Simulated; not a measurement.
# TiRu: stiffness from strained cells, part 2 of 4

Aim: the elastic tensor from the stress of slightly strained cells, and the moduli that follow. Runs: cell and atoms relaxed (PAW); reference run (PAW); cell relaxed at 20 GPa (PAW); at 20 GPa (PAW).

DFT LDA. The steps go on from the part before.

## Step 3: Reference run, PAW

File input.yaml:

```yaml
crystal:
  lattice:
    - [3.02131764032, 0.0, 0.0]
    - [0.0, 3.02131764032, 0.0]
    - [0.0, 0.0, 3.02131764032]
  atoms:
    - { symbol: Ti, position: [0.5, 0.5, 0.5] }
    - { symbol: Ru, position: [0.0, 0.0, 0.0] }
kpoints:
  mp_grid: { grid: [14, 14, 14] }
scf:
  occupations: { method: fermi_dirac, width: 0.08 }
hamiltonian:
  xc: lda
  pseudopotentials: { kind: paw }
elastic:
  mode: relaxed_ion
  stencil: four_point
  amplitude: 0.003
```

Command:

```console
$ dft run input.yaml --threads 1 --pin off --max-ram 2560MiB --backend cpu --events-out ev --progress --plain --runs-dir out
```

What it wrote:

```text
Engine: dft
Pseudopotentials: kind: paw
Pseudopotential: Ti, paw, valence charge 12, recommended cutoff 420 eV (normal), Ti.paw
Pseudopotential: Ru, paw, valence charge 16, recommended cutoff 420 eV (normal), Ru.paw
Functional definition: SPW92
  exchange = slater_x
  correlation = pw_c
Crystal: 2 atoms, lattice volume = 27.580 Å³
Basis set: ecut = 420 eV, 515 PW (Γ)
Bands: 18, of which v1, the nominal top of the filled ones, is band 14 counted from 1 (13 counted from 0)
Symmetry: 48 space group operations
Space group: Pm-3m (ITA 221), of the structure as read, at distance tolerance 3.0e-5 Å
k-points: 120 of 2744
Non-local potential: Ti, projectors of the file, l = 0: 3, l = 1: 2, l = 2: 3, l = 3: 1
Non-local potential: Ru, projectors of the file, l = 0: 3, l = 1: 2, l = 2: 2, l = 3: 1
PAW form: soft (Blöchl's): semilocal exchange-correlation on the pseudo side does not see the compensation charge
PAW frozen core: Ti, regenerated for the run's functional, and the local potential with it (the file was generated under x = pbe(κ = 0.804, μ = 0.2195149727645171), c = pbe(β = 0.06672455060314922))
PAW frozen core: Ru, regenerated for the run's functional, and the local potential with it (the file was generated under x = pbe(κ = 0.804, μ = 0.2195149727645171), c = pbe(β = 0.06672455060314922))
PAW one-centre angular grid: Ti, 590 points (default); XC on 64 Gauss nodes
PAW one-centre angular grid: Ru, 590 points (default); XC on 64 Gauss nodes
Initial density: superposition of atomic densities (neutral atoms: chi_scale 0, normalization atom), corrected by the library's trained network
Initial wavefunctions: pseudopotential atomic-orbital guess
Functional: x = slater, c = lda
SCF iter   1: F=—  HF=-8210.143465 eV  |F-HF|=—  |Δ(HF+E_count)|=         —  Δρ=1.14e-2  dr2=5.37e-2  ethr=1.77e-3  ⟨swp⟩=4.9  Hψ=8881  notcnv=0
preconditioner: auto → none  [metal: Δε(μ)=0.079 eV  Ē_g=4.620 eV  σ=0.080 eV  W_gap=0.23  n_scr=6 (ndim 8)  ℏωp=24.5 eV  f_vac=0.000  D(μ)=0.54/eV (n_scr^D=0)  sad-step TF]
SCF iter   2: F=—  HF=-8210.140370 eV  |F-HF|=—  |Δ(HF+E_count)|=   3.09e-3  Δρ=7.86e-3  dr2=2.92e-2  ethr=1.92e-4  ⟨swp⟩=2.0  Hψ=3455  notcnv=0
SCF iter   3: F=—  HF=-8210.137496 eV  |F-HF|=—  |Δ(HF+E_count)|=   2.87e-3  Δρ=1.72e-3  dr2=1.10e-3  ethr=1.04e-4  ⟨swp⟩=1.6  Hψ=2241  notcnv=0
SCF iter   4: F=—  HF=-8210.137307 eV  |F-HF|=—  |Δ(HF+E_count)|=   1.89e-4  Δρ=3.27e-4  dr2=1.29e-5  ethr=3.94e-6  ⟨swp⟩=2.0  Hψ=3597  notcnv=0
SCF iter   5: F=—  HF=-8210.137311 eV  |F-HF|=—  |Δ(HF+E_count)|=   3.55e-6  Δρ=2.27e-5  dr2=1.38e-7  ethr=4.61e-8  ⟨swp⟩=2.0  Hψ=3765  notcnv=0
SCF iter   6: F=—  HF=-8210.137311 eV  |F-HF|=—  |Δ(HF+E_count)|=   8.24e-8  Δρ=2.31e-6  dr2=5.42e-10  ethr=4.92e-10  ⟨swp⟩=2.7  Hψ=3642  notcnv=0
SCF iter   7: F=—  HF=-8210.137311 eV  |F-HF|=—  |Δ(HF+E_count)|=  3.09e-11  Δρ=5.65e-7  dr2=1.15e-10  ethr=1.93e-12  ⟨swp⟩=2.0  Hψ=3671  notcnv=0
SCF iter   8: F=—  HF=-8210.137311 eV  |F-HF|=—  |Δ(HF+E_count)|=  1.27e-11  Δρ=7.71e-8  dr2=2.17e-12  ethr=4.12e-13 (applied; sched 1.00e-12)  ⟨swp⟩=2.0  Hψ=2401  notcnv=0
SCF iter   9: F=-8210.137311 eV  HF=-8210.137311 eV  |F-HF|=0.00e0  |Δ(HF+E_count)|=    0.00e0  Δρ=6.72e-9  dr2=1.44e-14  ethr=1.00e-12  ⟨swp⟩=4.0  Hψ=7576  notcnv=0
SCF 1 converged in 9 iterations: F = -8210.137311 eV  dr2 = 1.44e-14
Crystal: 2 atoms, lattice volume = 27.414 Å³
Symmetry: 16 space group operations
k-points: 288 of 2744
Initial density: handed on by an earlier stage of this run
Initial wavefunctions: those handed on with the density
iter 1 solved again at ethr=6.65e-6 eV; its pass at ethr=3.10e-3 eV (dr2=1.86e-3 eV) is discarded
SCF iter   1: F=—  HF=-8210.136031 eV  |F-HF|=—  |Δ(HF+E_count)|=         —  Δρ=2.02e-3  dr2=1.74e-3  ethr=6.65e-6  ⟨swp⟩=2.0  Hψ=28861  notcnv=0
preconditioner: auto → none  [metal: Δε(μ)=0.008 eV  Ē_g=4.664 eV  σ=0.080 eV  W_gap=0.02  n_scr=6 (ndim 8)  ℏωp=24.6 eV  f_vac=0.000  D(μ)=0.54/eV (n_scr^D=0)]
SCF iter   2: F=—  HF=-8210.135881 eV  |F-HF|=—  |Δ(HF+E_count)|=   1.49e-4  Δρ=7.07e-4  dr2=1.87e-4  ethr=6.21e-6  ⟨swp⟩=1.5  Hψ=5332  notcnv=0
SCF iter   3: F=—  HF=-8210.135858 eV  |F-HF|=—  |Δ(HF+E_count)|=   2.30e-5  Δρ=2.36e-4  dr2=2.15e-5  ethr=6.67e-7  ⟨swp⟩=2.4  Hψ=6400  notcnv=0
SCF iter   4: F=—  HF=-8210.135854 eV  |F-HF|=—  |Δ(HF+E_count)|=   4.41e-6  Δρ=3.25e-5  dr2=1.54e-7  ethr=7.66e-8  ⟨swp⟩=2.3  Hψ=7693  notcnv=0
SCF iter   5: F=—  HF=-8210.135854 eV  |F-HF|=—  |Δ(HF+E_count)|=   3.06e-7  Δρ=8.69e-6  dr2=1.95e-8  ethr=5.52e-10  ⟨swp⟩=2.1  Hψ=8370  notcnv=0
SCF iter   6: F=—  HF=-8210.135854 eV  |F-HF|=—  |Δ(HF+E_count)|=   3.42e-9  Δρ=1.36e-6  dr2=2.95e-10  ethr=6.96e-11  ⟨swp⟩=2.3  Hψ=7030  notcnv=0
SCF iter   7: F=—  HF=-8210.135854 eV  |F-HF|=—  |Δ(HF+E_count)|=  4.55e-11  Δρ=1.99e-7  dr2=8.62e-12  ethr=1.05e-12  ⟨swp⟩=2.1  Hψ=8557  notcnv=0
SCF iter   8: F=—  HF=-8210.135854 eV  |F-HF|=—  |Δ(HF+E_count)|=  3.64e-12  Δρ=3.83e-8  dr2=4.47e-13  ethr=3.08e-14 (applied; sched 1.00e-12)  ⟨swp⟩=1.8  Hψ=5904  notcnv=0
SCF iter   9: F=-8210.135854 eV  HF=-8210.135854 eV  |F-HF|=0.00e0  |Δ(HF+E_count)|=  3.64e-12  Δρ=6.74e-9  dr2=1.34e-14  ethr=1.00e-12  ⟨swp⟩=4.0  Hψ=15864  notcnv=0
SCF 2 converged in 9 iterations: F = -8210.135854 eV  dr2 = 1.34e-14
Crystal: 2 atoms, lattice volume = 27.745 Å³
iter 1 solved again at ethr=3.83e-9 eV; its pass at ethr=3.10e-3 eV (dr2=1.07e-6 eV) is discarded
SCF iter   1: F=—  HF=-8210.135853 eV  |F-HF|=—  |Δ(HF+E_count)|=         —  Δρ=1.37e-4  dr2=1.09e-6  ethr=3.83e-9  ⟨swp⟩=2.2  Hψ=27623  notcnv=0
preconditioner: auto → none  [metal: Δε(μ)=0.019 eV  Ē_g=4.607 eV  σ=0.080 eV  W_gap=0.06  n_scr=6 (ndim 8)  ℏωp=24.4 eV  f_vac=0.000  D(μ)=0.52/eV (n_scr^D=0)]
SCF iter   2: F=—  HF=-8210.135854 eV  |F-HF|=—  |Δ(HF+E_count)|=   1.25e-6  Δρ=6.70e-5  dr2=1.94e-7  ethr=3.83e-9  ⟨swp⟩=1.7  Hψ=5575  notcnv=0
SCF iter   3: F=—  HF=-8210.135854 eV  |F-HF|=—  |Δ(HF+E_count)|=   4.27e-7  Δρ=1.21e-5  dr2=8.39e-9  ethr=6.93e-10  ⟨swp⟩=1.8  Hψ=5541  notcnv=0
SCF iter   4: F=—  HF=-8210.135854 eV  |F-HF|=—  |Δ(HF+E_count)|=   8.37e-9  Δρ=3.69e-6  dr2=2.07e-10  ethr=3.00e-11  ⟨swp⟩=2.0  Hψ=9053  notcnv=0
SCF iter   5: F=—  HF=-8210.135854 eV  |F-HF|=—  |Δ(HF+E_count)|=   1.45e-9  Δρ=2.60e-7  dr2=8.69e-12  ethr=7.39e-13 (applied; sched 1.00e-12)  ⟨swp⟩=1.8  Hψ=5929  notcnv=0
SCF iter   6: F=-8210.135854 eV  HF=-8210.135854 eV  |F-HF|=0.00e0  |Δ(HF+E_count)|=  1.82e-12  Δρ=2.27e-8  dr2=7.02e-14  ethr=1.00e-12  ⟨swp⟩=3.1  Hψ=20322  notcnv=0
SCF 3 converged in 6 iterations: F = -8210.135854 eV  dr2 = 7.02e-14
Crystal: 2 atoms, lattice volume = 27.662 Å³
SCF iter   1: F=—  HF=-8210.136941 eV  |F-HF|=—  |Δ(HF+E_count)|=         —  Δρ=4.41e-5  dr2=1.11e-8  ethr=1.00e-12  ⟨swp⟩=9.5  Hψ=38614  notcnv=0
preconditioner: auto → none  [metal: Δε(μ)=0.009 eV  Ē_g=4.623 eV  σ=0.080 eV  W_gap=0.03  n_scr=6 (ndim 8)  ℏωp=24.5 eV  f_vac=0.000  D(μ)=0.52/eV (n_scr^D=0)]
SCF iter   2: F=—  HF=-8210.136941 eV  |F-HF|=—  |Δ(HF+E_count)|=   1.73e-7  Δρ=2.21e-5  dr2=2.78e-9  ethr=1.00e-12  ⟨swp⟩=1.0  Hψ=7489  notcnv=0
SCF iter   3: F=—  HF=-8210.136941 eV  |F-HF|=—  |Δ(HF+E_count)|=   5.76e-8  Δρ=1.23e-7  dr2=4.13e-12  ethr=1.00e-12  ⟨swp⟩=1.0  Hψ=5184  notcnv=0
SCF iter   4: F=-8210.136941 eV  HF=-8210.136941 eV  |F-HF|=0.00e0  |Δ(HF+E_count)|=  3.64e-12  Δρ=9.67e-9  dr2=1.98e-14  ethr=1.00e-12  ⟨swp⟩=4.4  Hψ=18708  notcnv=0
SCF 4 converged in 4 iterations: F = -8210.136941 eV  dr2 = 1.98e-14
Crystal: 2 atoms, lattice volume = 27.497 Å³
SCF iter   1: F=—  HF=-8210.136954 eV  |F-HF|=—  |Δ(HF+E_count)|=         —  Δρ=3.35e-5  dr2=6.36e-9  ethr=1.00e-12  ⟨swp⟩=9.7  Hψ=39383  notcnv=0
preconditioner: auto → none  [metal: Δε(μ)=0.004 eV  Ē_g=4.655 eV  σ=0.080 eV  W_gap=0.01  n_scr=6 (ndim 8)  ℏωp=24.5 eV  f_vac=0.000  D(μ)=0.53/eV (n_scr^D=0)]
SCF iter   2: F=—  HF=-8210.136955 eV  |F-HF|=—  |Δ(HF+E_count)|=   9.05e-8  Δρ=1.67e-5  dr2=1.59e-9  ethr=1.00e-12  ⟨swp⟩=1.0  Hψ=7489  notcnv=0
SCF iter   3: F=—  HF=-8210.136955 eV  |F-HF|=—  |Δ(HF+E_count)|=   3.02e-8  Δρ=5.60e-8  dr2=8.24e-13  ethr=1.00e-12  ⟨swp⟩=1.0  Hψ=5184  notcnv=0
SCF iter   4: F=-8210.136955 eV  HF=-8210.136955 eV  |F-HF|=1.82e-12  |Δ(HF+E_count)|=    0.00e0  Δρ=1.25e-8  dr2=4.48e-14  ethr=1.00e-12  ⟨swp⟩=4.0  Hψ=18206  notcnv=0
SCF 5 converged in 4 iterations: F = -8210.136955 eV  dr2 = 4.48e-14
Crystal: 2 atoms, lattice volume = 27.579 Å³
Symmetry: 8 space group operations
k-points: 456 of 2744
iter 1 solved again at ethr=1.96e-7 eV; its pass at ethr=3.10e-3 eV (dr2=5.48e-5 eV) is discarded
SCF iter   1: F=—  HF=-8210.137037 eV  |F-HF|=—  |Δ(HF+E_count)|=         —  Δρ=5.85e-4  dr2=3.85e-5  ethr=1.96e-7  ⟨swp⟩=2.3  Hψ=46009  notcnv=0
preconditioner: auto → none  [metal: Δε(μ)=0.009 eV  Ē_g=4.639 eV  σ=0.080 eV  W_gap=0.03  n_scr=6 (ndim 8)  ℏωp=24.5 eV  f_vac=0.000  D(μ)=0.52/eV (n_scr^D=0)]
SCF iter   2: F=—  HF=-8210.137027 eV  |F-HF|=—  |Δ(HF+E_count)|=   1.04e-5  Δρ=2.42e-4  dr2=5.65e-6  ethr=1.37e-7  ⟨swp⟩=1.4  Hψ=9709  notcnv=0
SCF iter   3: F=—  HF=-8210.137024 eV  |F-HF|=—  |Δ(HF+E_count)|=   2.42e-6  Δρ=2.66e-5  dr2=4.41e-8  ethr=2.02e-8  ⟨swp⟩=1.6  Hψ=10824  notcnv=0
SCF iter   4: F=—  HF=-8210.137024 eV  |F-HF|=—  |Δ(HF+E_count)|=   3.59e-7  Δρ=3.55e-6  dr2=2.34e-9  ethr=1.58e-10  ⟨swp⟩=2.2  Hψ=14226  notcnv=0
SCF iter   5: F=—  HF=-8210.137024 eV  |F-HF|=—  |Δ(HF+E_count)|=  4.35e-10  Δρ=1.09e-6  dr2=1.68e-10  ethr=8.34e-12  ⟨swp⟩=2.0  Hψ=13464  notcnv=0
SCF iter   6: F=—  HF=-8210.137024 eV  |F-HF|=—  |Δ(HF+E_count)|=  2.36e-11  Δρ=2.43e-7  dr2=7.55e-12  ethr=6.00e-13 (applied; sched 1.00e-12)  ⟨swp⟩=2.0  Hψ=11143  notcnv=0
SCF iter   7: F=—  HF=-8210.137024 eV  |F-HF|=—  |Δ(HF+E_count)|=    0.00e0  Δρ=2.58e-8  dr2=1.14e-13  ethr=2.70e-14 (applied; sched 1.00e-12)  ⟨swp⟩=2.0  Hψ=13219  notcnv=0
SCF iter   8: F=-8210.137024 eV  HF=-8210.137024 eV  |F-HF|=3.64e-12  |Δ(HF+E_count)|=  3.64e-12  Δρ=3.41e-9  dr2=7.62e-16  ethr=1.00e-12  ⟨swp⟩=3.9  Hψ=25307  notcnv=0
SCF 6 converged in 8 iterations: F = -8210.137024 eV  dr2 = 7.62e-16
iter 1 solved again at ethr=3.12e-10 eV; its pass at ethr=3.10e-3 eV (dr2=8.72e-8 eV) is discarded
SCF iter   1: F=—  HF=-8210.137023 eV  |F-HF|=—  |Δ(HF+E_count)|=         —  Δρ=6.74e-5  dr2=8.44e-8  ethr=3.12e-10  ⟨swp⟩=2.2  Hψ=44793  notcnv=0
SCF iter   2: F=—  HF=-8210.137024 eV  |F-HF|=—  |Δ(HF+E_count)|=   3.50e-7  Δρ=3.31e-5  dr2=1.25e-8  ethr=3.01e-10  ⟨swp⟩=2.0  Hψ=10867  notcnv=0
SCF iter   3: F=—  HF=-8210.137024 eV  |F-HF|=—  |Δ(HF+E_count)|=   1.11e-7  Δρ=9.67e-6  dr2=1.37e-9  ethr=4.47e-11  ⟨swp⟩=2.3  Hψ=13770  notcnv=0
SCF iter   4: F=—  HF=-8210.137024 eV  |F-HF|=—  |Δ(HF+E_count)|=   1.00e-8  Δρ=8.90e-7  dr2=9.25e-12  ethr=4.88e-12  ⟨swp⟩=2.1  Hψ=11079  notcnv=0
SCF iter   5: F=—  HF=-8210.137024 eV  |F-HF|=—  |Δ(HF+E_count)|=  8.73e-11  Δρ=1.46e-7  dr2=3.36e-13  ethr=3.30e-14 (applied; sched 1.00e-12)  ⟨swp⟩=2.3  Hψ=13823  notcnv=0
SCF iter   6: F=-8210.137024 eV  HF=-8210.137024 eV  |F-HF|=1.82e-12  |Δ(HF+E_count)|=  3.64e-12  Δρ=1.45e-8  dr2=7.03e-15  ethr=1.00e-12  ⟨swp⟩=4.0  Hψ=24733  notcnv=0
SCF 7 converged in 6 iterations: F = -8210.137024 eV  dr2 = 7.03e-15
SCF iter   1: F=—  HF=-8210.137240 eV  |F-HF|=—  |Δ(HF+E_count)|=         —  Δρ=3.74e-5  dr2=7.91e-9  ethr=1.00e-12  ⟨swp⟩=9.8  Hψ=61979  notcnv=0
preconditioner: auto → none  [metal: Δε(μ)=0.005 eV  Ē_g=4.639 eV  σ=0.080 eV  W_gap=0.01  n_scr=6 (ndim 8)  ℏωp=24.5 eV  f_vac=0.000  D(μ)=0.52/eV (n_scr^D=0)]
SCF iter   2: F=—  HF=-8210.137240 eV  |F-HF|=—  |Δ(HF+E_count)|=   1.25e-7  Δρ=1.87e-5  dr2=1.98e-9  ethr=1.00e-12  ⟨swp⟩=1.0  Hψ=11856  notcnv=0
SCF iter   3: F=—  HF=-8210.137240 eV  |F-HF|=—  |Δ(HF+E_count)|=   4.17e-8  Δρ=2.06e-8  dr2=1.23e-13  ethr=1.00e-12  ⟨swp⟩=1.0  Hψ=8208  notcnv=0
SCF iter   4: F=-8210.137240 eV  HF=-8210.137240 eV  |F-HF|=0.00e0  |Δ(HF+E_count)|=    0.00e0  Δρ=7.09e-9  dr2=1.27e-14  ethr=1.00e-12  ⟨swp⟩=3.9  Hψ=25475  notcnv=0
SCF 8 converged in 4 iterations: F = -8210.137240 eV  dr2 = 1.27e-14
SCF iter   1: F=—  HF=-8210.137240 eV  |F-HF|=—  |Δ(HF+E_count)|=         —  Δρ=3.74e-5  dr2=7.91e-9  ethr=1.00e-12  ⟨swp⟩=9.8  Hψ=62071  notcnv=0
SCF iter   2: F=—  HF=-8210.137240 eV  |F-HF|=—  |Δ(HF+E_count)|=   1.25e-7  Δρ=1.87e-5  dr2=1.98e-9  ethr=1.00e-12  ⟨swp⟩=1.0  Hψ=11856  notcnv=0
SCF iter   3: F=—  HF=-8210.137240 eV  |F-HF|=—  |Δ(HF+E_count)|=   4.17e-8  Δρ=2.06e-8  dr2=1.22e-13  ethr=1.00e-12  ⟨swp⟩=1.0  Hψ=8208  notcnv=0
SCF iter   4: F=-8210.137240 eV  HF=-8210.137240 eV  |F-HF|=0.00e0  |Δ(HF+E_count)|=    0.00e0  Δρ=7.00e-9  dr2=1.23e-14  ethr=1.00e-12  ⟨swp⟩=3.9  Hψ=25522  notcnv=0
SCF 9 converged in 4 iterations: F = -8210.137240 eV  dr2 = 1.23e-14
SCF converged after 9 iterations
Free energy (F): -8210.137311 eV
Harris-Foulkes:  -8210.137311 eV  (|F-HF|=0.00e0)
Internal energy: -8210.126047 eV  (E = F + TS)
E sigma→0 (E₀):  -8210.131679 eV
Entropy (-TS):   -0.011264 eV (-5.632 meV/atom)
Fermi energy:    20.032732 eV
--- Per-component energies (eV) ---
  E_band       = -187.394404
  E_kinetic    = 792.073976
  E_local      = -2011.574306  (includes V_loc(G=0)·N_el)
  E_nonlocal   = 359.231977
  E_hartree    = 716.533987
  E_xc         = -288.590064
  E_vxc        = -363.675125  (∫ρ·V_xc dr)
  E_paw        = -4340.347156  (= ΣΔE_a)
  E_vpaw       = -396.518808  (= ΣTr[D̂ρ^β])
  E_aug_tail   = -0.000097  (compensation charges beyond the density's cutoff)
  E_ewald      = -3438.351999
  E_core_change = 0.897635  (= ΣΔE_core)
  E_smearing   = -0.011264  (= −TS)
  E_closure    = 0.000000  (closes the sum)
  Σ components = -8210.137311   (vs F -8210.137311, Δ=0.00e0)
--- Forces (eV/Å), atoms counted from 1 ---
  atom   1  Ti     0.00000000    -0.00000000    -0.00000000
  atom   2  Ru    -0.00000000     0.00000000     0.00000000
  max |Σ_I F_I| component: 2.79e-29 eV/Å
--- Stress (GPa, compression-positive) ---
       -0.017077       0.000000       0.000000
        0.000000      -0.017077       0.000000
        0.000000       0.000000      -0.017077
  P = ⅓ Tr σ = -0.0171 GPa (-0.171 kbar)
--- Band table (eV; the first three rows and the last of 120) ---
  k-point 0: bands = ["-52.5608", "-36.4369", "-22.5673", "-22.5673", "-22.5673", "-12.8689", "-12.8689", "-12.8689", "12.6704", "14.7458", "14.7458", "18.4447", "18.4447", "18.4447", "21.5908", "21.5908", "23.4731", "23.4731"]
  k-point 1: bands = ["-52.5601", "-36.4359", "-22.5753", "-22.5661", "-22.5661", "-12.8844", "-12.8692", "-12.8692", "12.7820", "14.7989", "14.8317", "18.4274", "18.4274", "18.4819", "21.4852", "21.6288", "23.2656", "23.2656"]
  k-point 2: bands = ["-52.5580", "-36.4332", "-22.5975", "-22.5626", "-22.5626", "-12.9275", "-12.8701", "-12.8701", "13.1066", "14.9555", "15.0786", "18.3816", "18.3816", "18.5906", "21.1835", "21.7360", "22.7572", "22.7572"]
  k-point 119: bands = ["-52.5186", "-36.3556", "-22.7039", "-22.7039", "-22.7039", "-13.1199", "-13.1199", "-13.1199", "16.4500", "16.4500", "16.4500", "18.5061", "18.5061", "18.5061", "20.6359", "20.6359", "23.0673", "23.0673"]
--- Elastic constants: 2 strain directions × 4 members + reference (group order 48) ---
  dense FFT box of the reference and of every strained cell: 24×24×24
  strains applied: 11, 23; error gains: componentwise 1.00 (the most a stress slope's error grows in a printed constant), spectral 1.73 (1 for all six strains in a standard setting)
  C = ∂σ_k/∂η_j (tension-positive GPa; Voigt order 11 22 33 23 13 12):
       471.058    137.610    137.610     -0.000     -0.000     -0.000
       137.610    471.058    137.610     -0.000     -0.000     -0.000
       137.610    137.610    471.058     -0.000     -0.000     -0.000
         0.000     -0.000     -0.000     93.195      0.000      0.000
        -0.000     -0.000      0.000      0.000     93.195      0.000
         0.000     -0.000     -0.000      0.000      0.000     93.195
  reference stress σ⁰ (GPa):      0.017      0.017      0.017     -0.000     -0.000     -0.000
  C* (energy form; C + prestress term) asymmetry max|C*_kj − C*_jk| = 2.842e-14 GPa — a small one proves nothing (zero by symmetry where the batch's group is 432, −43m or m−3m); a large one is finite-difference/SCF noise where every solve meets its electron count
  moduli (Voigt/Reuss/Hill, GPa): K = 248.76/248.76/248.76   G = 122.61/113.16/117.88   E = 305.40   ν = 0.295
  mechanically stable: yes (min eigenvalue of sym C = 93.20 GPa)
  strain η (Voigt 11):  stress-route row diagonal C_11 = 471.06 GPa, energy-path curvature d²(F+E_count+ΔE)/dδ²/Ω₀ = 471.11 GPa
    cells at ±δ against ±2δ: C11 471.07 and 471.09 GPa, apart by 0.01 % of the column's largest entry
         δ    σ_11 (GPa)             F (eV)   n_scf  n_hpsi   n_pw
    -6.000e-3      -2.8637       -8210.1358540       9   98099    552   relax 0 steps, max|allowed force component| 1.58e-28 eV/Å
    -3.000e-3      -1.4097       -8210.1369546       4   74350    554   relax 0 steps, max|allowed force component| 1.54e-28 eV/Å
     3.000e-3       1.4167       -8210.1369415       4   74091    554   relax 0 steps, max|allowed force component| 5.52e-30 eV/Å
     6.000e-3       2.7894       -8210.1358544       6   78125    554   relax 0 steps, max|allowed force component| 3.35e-30 eV/Å
  strain η (Voigt 23):  stress-route row diagonal C_44 = 93.20 GPa, energy-path curvature d²(F+E_count+ΔE)/dδ²/Ω₀ = 93.26 GPa
    cells at ±δ against ±2δ: C44 93.20 and 93.20 GPa, apart by 0.00 % of the column's largest entry
         δ    σ_23 (GPa)             F (eV)   n_scf  n_hpsi   n_pw
    -6.000e-3      -0.5592       -8210.1370238       8  150345    554   relax 0 steps, max|allowed force component| 3.94e-31 eV/Å
    -3.000e-3      -0.2796       -8210.1372399       4  114095    554   relax 0 steps, max|allowed force component| 1.34e-29 eV/Å
     3.000e-3       0.2796       -8210.1372399       4  113938    554   relax 0 steps, max|allowed force component| 6.31e-30 eV/Å
     6.000e-3       0.5592       -8210.1370238       6  125493    554   relax 0 steps, max|allowed force component| 5.92e-30 eV/Å
```

It took 73 s on 1 thread of Arm Neoverse V2, shared host; peak memory 0.48 GiB.

C in GPa (Voigt order xx, yy, zz, yz, xz, xy):

```
471.1 137.6 137.6   0.0   0.0   0.0
137.6 471.1 137.6   0.0   0.0   0.0
137.6 137.6 471.1   0.0   0.0   0.0
  0.0   0.0   0.0  93.2   0.0   0.0
  0.0   0.0   0.0   0.0  93.2   0.0
  0.0   0.0   0.0   0.0   0.0  93.2
```

[end of part 2 of 4]
